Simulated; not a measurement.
Elastic constants of NbRu: input and output

Computed with DFT PBEsol, scalar-relativistic, plane waves, PAW.

Launched with:
```bash
dft run input.yaml --threads 1 --pin off --max-ram 3072MiB --backend cpu --events-out ev --progress --plain --runs-dir out
```

Input (bare energies are in eV):
```yaml
crystal:
  lattice:
    - [3.1421595022, 0.0, 0.0]
    - [0.0, 3.1421595022, 0.0]
    - [0.0, 0.0, 3.1421595022]
  atoms:
    - { symbol: Nb, position: [0.0, 0.0, 0.0] }
    - { symbol: Ru, position: [0.5, 0.5, 0.5] }
basis:
  ecutwfc: 420
kpoints:
  mp_grid: { grid: [14, 14, 14] }
hamiltonian:
  xc: pbesol
scf:
  occupations: { method: fermi_dirac, width: 0.15 }
output:
  forces: true
  stress: true
  eigenvalues: true
elastic:
  mode: relaxed_ion
  amplitude: 0.005
```

From the output:
```
--- Elastic constants: 2 strain directions × 4 members + reference (group order 48) ---
  dense FFT box of the reference and of every strained cell: 24×24×24
  strains applied: 11, 23; error gains: componentwise 1.00 (the most a stress slope's error grows in a printed constant), spectral 1.73 (1 for all six strains in a standard setting)
  C = ∂σ_k/∂η_j (tension-positive GPa; Voigt order 11 22 33 23 13 12):
       200.622    276.551    276.551     -0.000     -0.000     -0.000
       276.551    200.622    276.551     -0.000     -0.000     -0.000
       276.551    276.551    200.622     -0.000     -0.000     -0.000
        -0.000     -0.000      0.000     73.158      0.000      0.000
         0.000      0.000     -0.000      0.000     73.158      0.000
        -0.000      0.000      0.000      0.000      0.000     73.158
  reference stress σ⁰ (GPa):      0.006      0.006      0.006      0.000     -0.000      0.000
  C* (energy form; C + prestress term) asymmetry max|C*_kj − C*_jk| = 5.684e-14 GPa — a small one proves nothing (zero by symmetry where the batch's group is 432, −43m or m−3m); a large one is finite-difference/SCF noise where every solve ...
  moduli (Voigt/Reuss/Hill, GPa): K = 251.24/251.24/251.24   G = 28.71/-428.31/-199.80   E = -815.61   ν = 1.041
  mechanically stable: NO (min eigenvalue of sym C = -75.93 GPa)
  strain η (Voigt 11):  stress-route row diagonal C_11 = 200.62 GPa, energy-path curvature d²(F+E_count+ΔE)/dδ²/Ω₀ = 200.61 GPa
    cells at ±δ against ±2δ: C11 201.10 and 202.52 GPa, apart by 0.52 % of the column's largest entry
         δ    σ_11 (GPa) F (eV) n_scf n_hpsi n_pw
    -1.000e-2      -2.1213      -10312.3532251       8  108983    624   relax 0 steps, max|allowed force component| 8.87e-30 eV/Å
    -5.000e-3      -1.0247      -10312.3547415       5   91098    624   relax 0 steps, max|allowed force component| 1.03e-29 eV/Å
     5.000e-3       0.9863      -10312.3547435       5   90759    624   relax 0 steps, max|allowed force component| 3.75e-30 eV/Å
     1.000e-2       1.9291      -10312.3533300       7   88961    627   relax 0 steps, max|allowed force component| 8.87e-30 eV/Å
  strain η (Voigt 23):  stress-route row diagonal C_44 = 73.16 GPa, energy-path curvature d²(F+E_count+ΔE)/dδ²/Ω₀ = 73.14 GPa
    cells at ±δ against ±2δ: C44 73.16 and 73.17 GPa, apart by 0.02 % of the column's largest entry
         δ    σ_23 (GPa) F (eV) n_scf n_hpsi n_pw
    -1.000e-2      -0.7317      -10312.3545205       8  191625    628   relax 0 steps, max|allowed force component| 3.16e-30 eV/Å
    -5.000e-3      -0.3658      -10312.3550519       4  123013    624   relax 0 steps, max|allowed force component| 2.37e-29 eV/Å
     5.000e-3       0.3658      -10312.3550519       4  122831    624   relax 0 steps, max|allowed force component| 6.71e-30 eV/Å
     1.000e-2       0.7317      -10312.3545205       7  146250    628   relax 0 steps, max|allowed force component| 1.26e-29 eV/Å
```

It took 100 s on 1 thread of Arm Neoverse V1 (shared host), peak memory 0.54 GiB.

In a metal, frequencies and elastic constants depend on the k mesh and the smearing, soft modes and shear constants most.

As the tensor has a negative eigenvalue, the Reuss and Hill moduli of a polycrystal, and E and ν formed from them, have no physical meaning here.